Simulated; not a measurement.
## SiRu: checking dH/dP = V

Level of theory: DFT r2SCAN, scalar-relativistic, plane waves, PAW. Settings: 500 eV cutoff, 14×14×14 k-mesh, Gaussian smearing of 0.10 eV, no spin polarisation.

Reference structure (relaxed):

```yaml
crystal:
  lattice:
    - [2.91304, 0.00000, 0.00000]
    - [0.00000, 2.91304, 0.00000]
    - [0.00000, 0.00000, 2.91304]
  atoms:
    - { symbol: Si, position: [0.50000, 0.50000, 0.50000] }
    - { symbol: Ru, position: [0.00000, 0.00000, 0.00000] }
```

Cell and atoms were relaxed at each target pressure within the start's symmetry (Pm-3m), at zero temperature; other phases can be more stable under pressure. H = E + PV with P the target; E is the free energy at the smearing used, whose derivative the pressure is, per atom and counted from zero pressure.

```
P (GPa) V (Å³/atom) E − E0 (meV) H − H0 (meV)
      0       12.360           0.0           0.0
      2       12.274           0.5         153.7
      5       12.148           3.3         382.4
     10       11.962          12.0         758.6
     20       11.623          43.4        1494.3
     40       11.071         145.3        2909.3
```

Thermodynamics gives dH/dP = V along a relaxed path. Integrate V over P by the trapezoid rule and compare with the computed enthalpies.

With 1 eV/Å³ = 160.22 GPa, each step adds the mean volume times ΔP / 160.22:
| P (GPa) | ∫V dP (meV) | H − H0 (meV) | difference (meV) |
| --- | --- | --- | --- |
| 2 | 153.8 | 153.7 | 0.0 |
| 5 | 382.4 | 382.4 | 0.0 |
| 10 | 758.6 | 758.6 | 0.0 |
| 20 | 1494.6 | 1494.3 | 0.3 |
| 40 | 2911.1 | 2909.3 | 1.8 |

V(P) curves upward, so the trapezoid rule runs high; integrating a smooth curve through the same points puts that excess at about 2.0 meV at 40 GPa, against the 1.8 meV found.

At 40 GPa, how much of the enthalpy change is stored energy and how much is the PV term?

E rises by 145 meV/atom and PV is 40 × 11.071 / 160.22 = 2764 meV/atom, so PV makes 95 % of ΔH. So between rival structures at high pressure a small difference in volume can outweigh the difference in energy: 1 % of this volume is worth 27.6 meV/atom at this pressure.

What bulk modulus do the lowest pressures give?

From the pressures that the runs reached, -2.02 GPa (12.450 Å³) and 1.99 GPa (12.274 Å³), B = −ΔP/Δln V = 4.01 / 0.0143 = 281 GPa, a mean over that range.

Cost: 7 of the runs behind this (inputs of 2 atoms) needed 14 to 43 s of wall time each (median 38 s), on one thread of Intel Xeon Platinum 8488C (Sapphire Rapids), where recorded. Of these: r2SCAN cell relaxation, 14 s. Some hosts were shared with other jobs. The program was a development build.
